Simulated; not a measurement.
# ZnCdS2: the cell at several levels of theory, part 2 of 3

Plane waves. The steps go on from the part before.

### Step 3. Relaxing with r2SCAN

Start: the result of step 2.

input.yaml

```yaml
crystal:
  lattice:
    - [4.0066563536, 0.0, 0.0]
    - [-2.0033281768, 3.4698661865, 0.0]
    - [0.0, 0.0, 6.6228299196]
  atoms:
    - { symbol: Zn, position: [0.0, 0.0, 0.9998803235] }
    - { symbol: Cd, position: [0.3333333333, 0.6666666667, 0.5056850398] }
    - { symbol: S, position: [0.3333333333, 0.6666666667, 0.8915574063] }
    - { symbol: S, position: [0.0, 0.0, 0.3548772303] }
kpoints:
  mp_grid: { grid: [6, 6, 4] }
hamiltonian:
  xc: r2scan
scf:
  occupations: { method: fermi_dirac, width: 0.02 }
relax:
  f_tol: 0.005
  cell: {}
```

On the command line:

```sh
> dft run input.yaml --threads 2 --pin off --max-ram 2211MiB --backend cpu --events-out ev --progress --plain --runs-dir out
```

Log:

```text
Warning: RAYON_NUM_THREADS=2 ignored (pool sized by the plan → 2); use --threads N
Engine: dft, aarch64-unknown-linux-gnu
Pseudopotentials: kind: paw
Pseudopotential: Zn, paw, valence charge 12, recommended cutoff 500 eV (meta_gga), Zn.paw
Pseudopotential: Cd, paw, valence charge 20, recommended cutoff 500 eV (meta_gga), Cd.paw
Pseudopotential: S, paw, valence charge 6, recommended cutoff 500 eV (meta_gga), S.paw
Functional definition: r2SCAN
  parameter k0 = 0.174
  parameter k1 = 0.065
  parameter a1 = 4.9479
  exchange = r2scan_x(k0 = k0, k1 = k1, a1 = a1)
  correlation = r2scan_c
Crystal: 4 atoms, lattice volume = 92.074 Å³
Basis set: ecut = 500 eV, 2311 PW (Γ), exchange–correlation on 120×120×200 points (64 copies of the dense FFT grid, shifted against one another)
Bands: 27, of which v1, the nominal top of the filled ones, is band 22 counted from 1 (21 counted from 0)
Symmetry: 6 space group operations
Space group: P3m1 (ITA 156), of the structure as read, at distance tolerance 4.5e-5 Å
k-points: 24 of 144 (time reversal used)
Non-local potential: Zn, projectors of the file, l = 0: 2, l = 1: 2, l = 2: 3, l = 3: 1
Non-local potential: Cd, projectors of the file, l = 0: 3, l = 1: 2, l = 2: 2, l = 3: 1
Non-local potential: S, projectors of the file, l = 0: 2, l = 1: 2, l = 2: 2
PAW form: soft (Blöchl's): semilocal exchange-correlation on the pseudo side does not see the compensation charge
PAW frozen core: Zn, regenerated for the run's functional (the file was generated under x = pbe(κ = 0.804, μ = 0.2195149727645171), c = pbe(β = 0.06672455060314922))
PAW frozen core: Cd, regenerated for the run's functional (the file was generated under x = pbe(κ = 0.804, μ = 0.2195149727645171), c = pbe(β = 0.06672455060314922))
PAW frozen core: S, regenerated for the run's functional (the file was generated under x = pbe(κ = 0.804, μ = 0.2195149727645171), c = pbe(β = 0.06672455060314922))
PAW one-centre angular grid: Zn, 590 points (default); XC on 261 of its mesh's 2673 points in the sphere
PAW one-centre angular grid: Cd, 590 points (default); XC on 160 Gauss nodes
PAW one-centre angular grid: S, 302 points (default); XC on 160 Gauss nodes
Initial density: superposition of atomic densities (neutral atoms: chi_scale 0, normalization atom), corrected by the library's trained network
Initial wavefunctions: pseudopotential atomic-orbital guess
Functional: x = r2scan, c = r2scan; τ floored in thin density (d = 2e-4 eV/Å³)
SCF iter   1: F=—  HF=-13408.899443 eV  |F-HF|=—  |Δ(HF+E_count)|=         —  Δρ=1.12e-2  dr2=5.75e-2  dr2_τ=2.14e-2  ethr=1.77e-3  ⟨swp⟩=6.2  Hψ=2904  notcnv=0
preconditioner: auto → Resta (q_TF=auto, 2.412 Å⁻¹)  ε∞=4.9  [insulator: Δε(μ)=1.768 eV  Ē_g=11.727 eV  σ=0.020 eV  W_gap=1.00  n_scr=22 (ndim 8)  ℏωp=23.2 eV  f_vac=0.086  D(μ)=0.00/eV (n_scr^D=0)  ε∞_Penn≈4.9]
SCF iter   2: F=—  HF=-13408.906966 eV  |F-HF|=—  |Δ(HF+E_count)|=   7.52e-3  Δρ=3.00e-3  dr2=4.38e-3  dr2_τ=7.01e-4  ethr=1.31e-4  ⟨swp⟩=2.1  Hψ=1202  notcnv=0  defer=24
SCF iter   3: F=—  HF=-13408.906028 eV  |F-HF|=—  |Δ(HF+E_count)|=   9.37e-4  Δρ=2.75e-3  dr2=3.42e-3  dr2_τ=1.84e-4  ethr=9.95e-6  ⟨swp⟩=2.0  Hψ=995  notcnv=0
automatic band count: iteration 3 solves 26 bands in place of 27: the levels show a gap, and the empty bands left out lie too high to hold charge; the band table lists the bands solved (type scf.n_extra_bands for more)
SCF iter   4: F=—  HF=-13408.906223 eV  |F-HF|=—  |Δ(HF+E_count)|=   1.95e-4  Δρ=1.10e-3  dr2=6.40e-4  dr2_τ=3.16e-5  ethr=7.77e-6  ⟨swp⟩=1.3  Hψ=636  notcnv=0
SCF iter   5: F=—  HF=-13408.906306 eV  |F-HF|=—  |Δ(HF+E_count)|=   8.30e-5  Δρ=2.59e-4  dr2=4.85e-5  dr2_τ=3.28e-6  ethr=1.45e-6  ⟨swp⟩=2.0  Hψ=1153  notcnv=0
SCF iter   6: F=—  HF=-13408.906309 eV  |F-HF|=—  |Δ(HF+E_count)|=   2.94e-6  Δρ=5.91e-5  dr2=3.46e-6  dr2_τ=6.36e-8  ethr=1.10e-7  ⟨swp⟩=2.6  Hψ=1000  notcnv=0
SCF iter   7: F=—  HF=-13408.906310 eV  |F-HF|=—  |Δ(HF+E_count)|=   7.99e-7  Δρ=1.36e-5  dr2=2.29e-7  dr2_τ=7.19e-9  ethr=7.86e-9  ⟨swp⟩=2.0  Hψ=1008  notcnv=0
SCF iter   8: F=-13408.906310 eV  HF=-13408.906310 eV  |F-HF|=5.71e-9  |Δ(HF+E_count)|=   7.32e-8  Δρ=3.46e-6  dr2=1.40e-8  dr2_τ=6.21e-10  ethr=2.27e-10  ⟨swp⟩=4.5  Hψ=2296  notcnv=0
SCF 1 converged in 8 iterations: F = -13408.906310 eV  dr2 = 1.40e-8
relax step   1: F+E_penalty+E_count = -13408.90630964 eV  Δ(F+E_penalty+E_count) = +0.000e0 eV  max|allowed force component| = 4.230e-2 eV/Å  Δτ_max = 0.0000 Å  P = -1.752 GPa  Ω = 92.074 Å³  (8 SCF iters, dr2 threshold 1.00e-7 eV, accepted)
Crystal: 4 atoms, lattice volume = 89.973 Å³
Basis set: ecut = 500 eV, 2273 PW (Γ), exchange–correlation on 120×120×200 points (64 copies of the dense FFT grid, shifted against one another)
Initial density: handed on by an earlier stage of this run
Initial wavefunctions: those handed on with the density
iter 1 solved again at ethr=2.04e-6 eV; its pass at ethr=3.10e-3 eV (dr2=8.97e-4 eV) is discarded
SCF iter   1: F=—  HF=-13408.897767 eV  |F-HF|=—  |Δ(HF+E_count)|=         —  Δρ=1.09e-3  dr2=9.45e-4  dr2_τ=1.56e-2  ethr=2.04e-6  ⟨swp⟩=2.4  Hψ=3667  notcnv=0
automatic band count: iteration 1 solves 26 bands in place of 27: the levels show a gap, and the empty bands left out lie too high to hold charge; the band table lists the bands solved (type scf.n_extra_bands for more)
preconditioner: auto → Resta (q_TF=auto, 2.422 Å⁻¹)  ε∞=5.3  [insulator: Δε(μ)=1.863 eV  Ē_g=11.285 eV  σ=0.020 eV  W_gap=1.00  n_scr=22 (ndim 8)  ℏωp=23.5 eV  f_vac=0.074  D(μ)=0.00/eV (n_scr^D=0)  ε∞_Penn≈5.3]
SCF iter   2: F=—  HF=-13408.920200 eV  |F-HF|=—  |Δ(HF+E_count)|=   2.24e-2  Δρ=5.90e-4  dr2=5.16e-4  dr2_τ=2.30e-5  ethr=2.04e-6  ⟨swp⟩=3.0  Hψ=1344  notcnv=0
SCF iter   3: F=—  HF=-13408.920118 eV  |F-HF|=—  |Δ(HF+E_count)|=   8.25e-5  Δρ=3.27e-4  dr2=1.71e-4  dr2_τ=2.01e-6  ethr=1.17e-6  ⟨swp⟩=2.1  Hψ=1043  notcnv=0
SCF iter   4: F=—  HF=-13408.920096 eV  |F-HF|=—  |Δ(HF+E_count)|=   2.21e-5  Δρ=1.08e-4  dr2=1.31e-5  dr2_τ=7.69e-7  ethr=3.89e-7  ⟨swp⟩=2.0  Hψ=1056  notcnv=0
SCF iter   5: F=—  HF=-13408.920096 eV  |F-HF|=—  |Δ(HF+E_count)|=   7.02e-7  Δρ=8.60e-5  dr2=4.73e-6  dr2_τ=5.05e-8  ethr=2.97e-8  ⟨swp⟩=2.0  Hψ=871  notcnv=0
SCF iter   6: F=—  HF=-13408.920096 eV  |F-HF|=—  |Δ(HF+E_count)|=   2.00e-7  Δρ=4.66e-5  dr2=1.85e-6  dr2_τ=2.69e-8  ethr=1.08e-8  ⟨swp⟩=2.1  Hψ=871  notcnv=0
SCF iter   7: F=—  HF=-13408.920096 eV  |F-HF|=—  |Δ(HF+E_count)|=   2.83e-7  Δρ=2.27e-5  dr2=4.64e-7  dr2_τ=9.91e-9  ethr=4.20e-9  ⟨swp⟩=2.9  Hψ=1227  notcnv=0
SCF iter   8: F=-13408.920096 eV  HF=-13408.920096 eV  |F-HF|=2.34e-9  |Δ(HF+E_count)|=   4.72e-8  Δρ=2.35e-6  dr2=7.43e-9  dr2_τ=2.31e-10  ethr=9.09e-10  ⟨swp⟩=4.0  Hψ=2280  notcnv=0
SCF 2 converged in 8 iterations: F = -13408.920096 eV  dr2 = 7.43e-9
relax step   2: F+E_penalty+E_count = -13408.92009594 eV  Δ(F+E_penalty+E_count) = -1.379e-2 eV  max|allowed force component| = 9.671e-2 eV/Å  Δτ_max = 0.0029 Å  P = -0.275 GPa  Ω = 89.973 Å³  energy of the carried Pulay correction = +5.528e-4 eV  (8 SCF iters, dr2 threshold 4.00e-7 eV, accepted)
Crystal: 4 atoms, lattice volume = 89.509 Å³
Basis set: ecut = 500 eV, 2249 PW (Γ), exchange–correlation on 120×120×200 points (64 copies of the dense FFT grid, shifted against one another)
iter 1 solved again at ethr=5.50e-7 eV; its pass at ethr=3.10e-3 eV (dr2=2.42e-4 eV) is discarded
SCF iter   1: F=—  HF=-13408.919329 eV  |F-HF|=—  |Δ(HF+E_count)|=         —  Δρ=5.63e-4  dr2=1.69e-4  dr2_τ=2.80e-3  ethr=5.50e-7  ⟨swp⟩=2.0  Hψ=3216  notcnv=0
automatic band count: iteration 1 solves 26 bands in place of 27: the levels show a gap, and the empty bands left out lie too high to hold charge; the band table lists the bands solved (type scf.n_extra_bands for more)
preconditioner: auto → Resta (q_TF=auto, 2.424 Å⁻¹)  ε∞=5.3  [insulator: Δε(μ)=1.884 eV  Ē_g=11.296 eV  σ=0.020 eV  W_gap=1.00  n_scr=22 (ndim 8)  ℏωp=23.5 eV  f_vac=0.075  D(μ)=0.00/eV (n_scr^D=0)  ε∞_Penn≈5.3]
SCF iter   2: F=—  HF=-13408.921284 eV  |F-HF|=—  |Δ(HF+E_count)|=   1.96e-3  Δρ=2.91e-4  dr2=6.37e-5  dr2_τ=3.07e-6  ethr=3.84e-7  ⟨swp⟩=2.0  Hψ=1248  notcnv=0
SCF iter   3: F=—  HF=-13408.921284 eV  |F-HF|=—  |Δ(HF+E_count)|=   2.43e-7  Δρ=1.51e-4  dr2=1.80e-5  dr2_τ=6.32e-7  ethr=1.45e-7  ⟨swp⟩=2.2  Hψ=1058  notcnv=0
SCF iter   4: F=—  HF=-13408.921287 eV  |F-HF|=—  |Δ(HF+E_count)|=   3.18e-6  Δρ=5.08e-5  dr2=2.29e-6  dr2_τ=7.40e-8  ethr=4.09e-8  ⟨swp⟩=2.0  Hψ=888  notcnv=0
SCF iter   5: F=—  HF=-13408.921286 eV  |F-HF|=—  |Δ(HF+E_count)|=   4.56e-7  Δρ=2.27e-5  dr2=4.38e-7  dr2_τ=1.19e-8  ethr=5.20e-9  ⟨swp⟩=2.0  Hψ=910  notcnv=0
SCF iter   6: F=-13408.921286 eV  HF=-13408.921286 eV  |F-HF|=3.16e-9  |Δ(HF+E_count)|=   4.32e-8  Δρ=9.73e-6  dr2=1.04e-7  dr2_τ=2.00e-9  ethr=9.09e-10  ⟨swp⟩=4.1  Hψ=2232  notcnv=0
SCF 3 converged in 6 iterations: F = -13408.921286 eV  dr2 = 1.04e-7
relax step   3: F+E_penalty+E_count = -13408.92128635 eV  Δ(F+E_penalty+E_count) = -1.190e-3 eV  max|allowed force component| = 2.555e-2 eV/Å  Δτ_max = 0.0107 Å  P = +0.023 GPa  Ω = 89.509 Å³  energy of the carried Pulay correction = +6.766e-4 eV  (6 SCF iters, dr2 threshold 4.00e-7 eV, accepted)
Crystal: 4 atoms, lattice volume = 89.533 Å³
iter 1 solved again at ethr=1.66e-8 eV; its pass at ethr=3.10e-3 eV (dr2=7.31e-6 eV) is discarded
SCF iter   1: F=—  HF=-13408.921233 eV  |F-HF|=—  |Δ(HF+E_count)|=         —  Δρ=1.17e-4  dr2=7.94e-6  dr2_τ=1.74e-4  ethr=1.66e-8  ⟨swp⟩=2.7  Hψ=3137  notcnv=0
automatic band count: iteration 1 solves 26 bands in place of 27: the levels show a gap, and the empty bands left out lie too high to hold charge; the band table lists the bands solved (type scf.n_extra_bands for more)
preconditioner: auto → Resta (q_TF=auto, 2.424 Å⁻¹)  ε∞=5.3  [insulator: Δε(μ)=1.885 eV  Ē_g=11.294 eV  σ=0.020 eV  W_gap=1.00  n_scr=22 (ndim 8)  ℏωp=23.5 eV  f_vac=0.076  D(μ)=0.00/eV (n_scr^D=0)  ε∞_Penn≈5.3]
SCF iter   2: F=—  HF=-13408.921327 eV  |F-HF|=—  |Δ(HF+E_count)|=   9.45e-5  Δρ=5.38e-5  dr2=1.48e-6  dr2_τ=1.42e-7  ethr=1.66e-8  ⟨swp⟩=2.2  Hψ=1156  notcnv=0
SCF iter   3: F=—  HF=-13408.921328 eV  |F-HF|=—  |Δ(HF+E_count)|=   2.33e-7  Δρ=2.50e-5  dr2=3.99e-7  dr2_τ=2.18e-8  ethr=3.37e-9  ⟨swp⟩=2.0  Hψ=1152  notcnv=0
SCF iter   4: F=—  HF=-13408.921328 eV  |F-HF|=—  |Δ(HF+E_count)|=   1.64e-7  Δρ=1.03e-5  dr2=7.44e-8  dr2_τ=1.39e-9  ethr=9.07e-10  ⟨swp⟩=2.0  Hψ=908  notcnv=0
SCF iter   5: F=-13408.921328 eV  HF=-13408.921328 eV  |F-HF|=5.48e-9  |Δ(HF+E_count)|=   2.28e-8  Δρ=3.31e-6  dr2=1.29e-8  dr2_τ=3.59e-10  ethr=9.27e-11  ⟨swp⟩=5.0  Hψ=2332  notcnv=0
SCF 4 converged in 5 iterations: F = -13408.921328 eV  dr2 = 1.29e-8
relax step   4: F+E_penalty+E_count = -13408.92132783 eV  Δ(F+E_penalty+E_count) = -4.148e-5 eV  max|allowed force component| = 5.034e-3 eV/Å  Δτ_max = 0.0022 Å  P = +0.004 GPa  Ω = 89.533 Å³  energy of the carried Pulay correction = +6.702e-4 eV  (5 SCF iters, dr2 threshold 4.08e-8 eV, accepted)
Crystal: 4 atoms, lattice volume = 89.540 Å³
iter 1 solved again at ethr=1.14e-8 eV; its pass at ethr=3.10e-3 eV (dr2=5.01e-6 eV) is discarded
SCF iter   1: F=—  HF=-13408.921302 eV  |F-HF|=—  |Δ(HF+E_count)|=         —  Δρ=8.78e-5  dr2=4.82e-6  dr2_τ=2.60e-5  ethr=1.14e-8  ⟨swp⟩=2.1  Hψ=3090  notcnv=0
automatic band count: iteration 1 solves 26 bands in place of 27: the levels show a gap, and the empty bands left out lie too high to hold charge; the band table lists the bands solved (type scf.n_extra_bands for more)
preconditioner: auto → Resta (q_TF=auto, 2.424 Å⁻¹)  ε∞=5.3  [insulator: Δε(μ)=1.883 eV  Ē_g=11.294 eV  σ=0.020 eV  W_gap=1.00  n_scr=22 (ndim 8)  ℏωp=23.5 eV  f_vac=0.076  D(μ)=0.00/eV (n_scr^D=0)  ε∞_Penn≈5.3]
SCF iter   2: F=—  HF=-13408.921325 eV  |F-HF|=—  |Δ(HF+E_count)|=   2.25e-5  Δρ=4.18e-5  dr2=9.66e-7  dr2_τ=4.36e-8  ethr=1.09e-8  ⟨swp⟩=2.0  Hψ=1150  notcnv=0
SCF iter   3: F=—  HF=-13408.921330 eV  |F-HF|=—  |Δ(HF+E_count)|=   4.83e-6  Δρ=1.42e-5  dr2=2.06e-7  dr2_τ=4.81e-9  ethr=2.19e-9  ⟨swp⟩=2.2  Hψ=812  notcnv=0
SCF iter   4: F=—  HF=-13408.921330 eV  |F-HF|=—  |Δ(HF+E_count)|=   7.13e-8  Δρ=8.18e-6  dr2=4.74e-8  dr2_τ=5.92e-10  ethr=4.69e-10  ⟨swp⟩=2.0  Hψ=906  notcnv=0
SCF iter   5: F=—  HF=-13408.921330 eV  |F-HF|=—  |Δ(HF+E_count)|=   1.87e-8  Δρ=2.87e-6  dr2=9.99e-9  dr2_τ=2.10e-10  ethr=1.08e-10  ⟨swp⟩=2.0  Hψ=874  notcnv=0
SCF iter   6: F=-13408.921330 eV  HF=-13408.921330 eV  |F-HF|=2.93e-10  |Δ(HF+E_count)|=  2.87e-10  Δρ=7.29e-7  dr2=6.33e-10  dr2_τ=1.26e-11  ethr=3.60e-12  ⟨swp⟩=3.0  Hψ=2652  notcnv=0
SCF 5 converged in 6 iterations: F = -13408.921330 eV  dr2 = 6.33e-10
relax step   5: F+E_penalty+E_count = -13408.92132984 eV  Δ(F+E_penalty+E_count) = -2.013e-6 eV  max|allowed force component| = 3.532e-3 eV/Å  Δτ_max = 0.0011 Å  P = -0.002 GPa  Ω = 89.540 Å³  energy of the carried Pulay correction = +6.683e-4 eV  (6 SCF iters, dr2 threshold 1.58e-9 eV, accepted)
Basis set: ecut = 500 eV, 2249 PW (Γ), exchange–correlation on 120×120×192 points (64 copies of the dense FFT grid, shifted against one another)
Initial wavefunctions: pseudopotential atomic-orbital guess (no wavefunctions were taken with the density)
iter 1 solved again at ethr=1.26e-7 eV; its pass at ethr=3.10e-3 eV (dr2=5.52e-5 eV) is discarded
SCF iter   1: F=—  HF=-13408.920704 eV  |F-HF|=—  |Δ(HF+E_count)|=         —  Δρ=3.96e-5  dr2=2.21e-7  dr2_τ=1.68e-6  ethr=1.26e-7  ⟨swp⟩=3.0  Hψ=4765  notcnv=0
preconditioner: auto → Resta (q_TF=auto, 2.424 Å⁻¹)  ε∞=5.0  [insulator: Δε(μ)=1.884 eV  Ē_g=11.727 eV  σ=0.020 eV  W_gap=1.00  n_scr=22 (ndim 8)  ℏωp=23.5 eV  f_vac=0.075  D(μ)=0.00/eV (n_scr^D=0)  ε∞_Penn≈5.0]
SCF iter   2: F=—  HF=-13408.920712 eV  |F-HF|=—  |Δ(HF+E_count)|=   8.64e-6  Δρ=2.77e-5  dr2=2.23e-7  dr2_τ=4.93e-8  ethr=5.01e-10  ⟨swp⟩=2.0  Hψ=1176  notcnv=0
SCF iter   3: F=—  HF=-13408.920712 eV  |F-HF|=—  |Δ(HF+E_count)|=   1.14e-7  Δρ=6.70e-6  dr2=6.19e-9  dr2_τ=5.81e-9  ethr=5.01e-10  ⟨swp⟩=2.0  Hψ=883  notcnv=0
SCF iter   4: F=—  HF=-13408.920712 eV  |F-HF|=—  |Δ(HF+E_count)|=   9.13e-9  Δρ=8.41e-7  dr2=3.01e-10  dr2_τ=5.84e-11  ethr=1.41e-11  ⟨swp⟩=2.1  Hψ=1154  notcnv=0
SCF iter   5: F=—  HF=-13408.920712 eV  |F-HF|=—  |Δ(HF+E_count)|=   1.19e-9  Δρ=4.29e-7  dr2=5.84e-11  dr2_τ=1.14e-11  ethr=1.00e-12  ⟨swp⟩=5.0  Hψ=2713  notcnv=0
SCF iter   6: F=-13408.920712 eV  HF=-13408.920712 eV  |F-HF|=3.64e-12  |Δ(HF+E_count)|=  1.53e-10  Δρ=1.41e-7  dr2=8.51e-12  dr2_τ=2.17e-12  ethr=1.00e-12  ⟨swp⟩=4.8  Hψ=2368  notcnv=0
SCF 6 converged in 6 iterations: F = -13408.920712 eV  dr2 = 8.51e-12
relax step   6: F+E_penalty+E_count = -13408.92071233 eV  Δ(F+E_penalty+E_count) = +6.175e-4 eV  max|allowed force component| = 3.521e-3 eV/Å  Δτ_max = 0.0000 Å  P = -0.008 GPa  Ω = 89.540 Å³  stress off target by 1.19e-2 GPa  SCF on the basis re-selected at this cell (its energy is not comparable with the rows above)  (6 SCF iters)
basis re-selected at this cell: Δ(F+E_penalty+E_count) = +6.175e-4 eV, ΔP = -0.006 GPa vs the last step (what re-selecting the basis moved, of the pressure what is left beyond the Pulay correction that the steps carried, after the strain that the cell walked since its last selection, with what the two solves' SCF thresholds leave and, on support functions, any second-order correction that the steps lacked; it is no measure of the basis error at this ecutwfc). The dense FFT grid was sized anew with the basis: this SCF ran on 30×30×48 points, the steps before it on 30×30×50, so part of this shift can come from that change (see relax.cell in the input reference). This SCF's stress stands 1.19e-2 GPa from its target on what of the cell is left free (relax.cell.stress_tol is 5.00e-2 GPa) and its largest allowed force component is 3.52e-3 eV/Å (relax.f_tol is 5.00e-3 eV/Å): within both
SCF converged after 6 iterations
Free energy (F): -13408.920712 eV
Harris-Foulkes:  -13408.920712 eV  (|F-HF|=3.64e-12)
Internal energy: -13408.920712 eV  (E = F + TS)
E sigma→0 (E₀):  -13408.920712 eV
Fermi energy:    7.119880 eV
--- Per-component energies (eV) ---
  E_band       = -540.173124
  E_kinetic    = 849.143245
  E_local      = -6165.908664  (includes V_loc(G=0)·N_el)
  E_nonlocal   = 710.334346
  E_hartree    = 2754.559498
  E_xc         = -475.424855
  E_vxc        = -487.980666  (∫ρ·V_xc dr)
  E_paw        = -7176.505440  (= ΣΔE_a)
  E_vpaw       = -983.894646  (= ΣTr[D̂ρ^β])
  E_aug_tail   = -0.000050  (compensation charges beyond the density's cutoff)
  E_vtau       = 29.014459  (kinetic-family band-sum trace: ∫τ·v_τ [+ j·A + Jᵃ·Aᵃ] dr)
  E_ewald      = -3904.151870
  E_core_change = -0.966923  (= ΣΔE_core)
  E_smearing   = -0.000000  (= −TS)
  E_closure    = -0.000000  (closes the sum)
  Σ components = -13408.920712   (vs F -13408.920712, Δ=0.00e0)
--- Forces (eV/Å), atoms counted from 1 ---
  atom   1  Zn     0.00000000     0.00000000    -0.00351868
  atom   2  Cd     0.00000000    -0.00000000     0.00322499
  atom   3  S      0.00000000    -0.00000000    -0.00121422
  atom   4  S      0.00000000     0.00000000     0.00151575
  max |Σ_I F_I| component: 7.84e-6 eV/Å
--- Stress (GPa, compression-positive) ---
       -0.005810       0.000000      -0.000000
       -0.000000      -0.005810      -0.000000
       -0.000000      -0.000000      -0.011893
  P = ⅓ Tr σ = -0.0078 GPa (-0.078 kbar)
--- Relaxed structure (5 steps of the walk, 5 accepted, 1 SCFs on fresh bases) ---
  F+E_penalty+E_count = -13408.92071233 eV   max|allowed force component| = 3.521e-3 eV/Å   (the final SCF, on the basis selected at the relaxed cell)
  cell:  # Å, volume = 89.5398 Å³
    - [3.9649157894862714, -9.113989012245302e-34, -8.917459399990745e-18]
    - [-1.9824578947431357, 3.433717797561145, 4.458729699995369e-18]
    - [-1.474017527547707e-17, -4.51696375557847e-33, 6.57684507217575]
  atoms:
    - { symbol: Zn, position: [1.3856083361017527e-20, -2.775557561562892e-17, 0.9999457117000062] }
    - { symbol: Cd, position: [0.3333333333333333, 0.6666666666666666, 0.5066739585805098] }
    - { symbol: S, position: [0.3333333333333333, 0.6666666666666666, 0.8918880102148283] }
    - { symbol: S, position: [-2.9346947632316585e-19, -2.775557561562892e-17, 0.3534923194046563] }
```

Run time: 37 s. Hardware: 2 threads of Arm Neoverse V2, shared host; peak memory 0.53 GiB.

The path of the relaxation:

| step | energy change (meV/atom) | largest force (eV/Å) | pressure (GPa) | volume (Å³/atom) |
| --- | --- | --- | --- | --- |
| 1 | 0.0 | 0.0423 | -1.75 | 23.019 |
| 2 | -3.4 | 0.0967 | -0.28 | 22.493 |
| 3 | -3.7 | 0.0255 | 0.02 | 22.377 |
| 4 | -3.8 | 0.0050 | 0.00 | 22.383 |
| 5 | -3.8 | 0.0035 | 0.00 | 22.385 |
| 6 | -3.6 | 0.0035 | -0.01 | 22.385 |

Step 6 solves the same cell on a plane-wave basis chosen anew, so the energy can jump there without a move.

The table lists every geometry solved, with passes on a fresh basis, whose energies don't compare exactly with the rows above.

|  | before | after | change |
| --- | --- | --- | --- |
| a (Å) | 4.007 | 3.965 | -1.04 % |
| c (Å) | 6.623 | 6.577 | -0.69 % |
| volume (Å³/atom) | 23.019 | 22.385 | -2.75 % |
| shortest distance (Å) | 2.351 | 2.325 | -1.10 % |
| space group | P3m1 | P3m1 | same |

(Part 2 of 3 ends here.)
